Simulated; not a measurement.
The system is BaO.

```
Ba O
1.0
     0.00000    2.75000    2.75000
     2.75000    0.00000    2.75000
     2.75000    2.75000    0.00000
Ba O
1 1
Direct
  0.00000 0.00000 0.00000
  0.50000 0.50000 0.50000
```

Base run:

- Program: an electronic-structure code
- Functional: LDA
- Potentials or basis: built-in PAW
- Cutoff: 420 eV (not typed: the program's choice for these potentials)
- k mesh: 8 × 8 × 8
- Occupations: fixed
- Spin: no spin polarisation

Its results: band gap on the k mesh 1.83 eV, direct; electronic dielectric tensor (diagonal) 4.25.

Q: The run is repeated on the same cell with these changes: functional from LDA to PBE. What comes out?

A: Band gap on the k mesh 1.97 eV, direct; electronic dielectric tensor (diagonal) 4.20.

Caveats: spin-orbit coupling is left out, which moves the levels of the heavy elements.

A k mesh can miss the band edges.

Run times: of two timed runs behind this (inputs of 2 atoms), the shorter took 5.4 s of wall time and the longer 6.1 s, on 2 threads of Arm Neoverse V1. The hosts were shared with other jobs. The program was a development build.
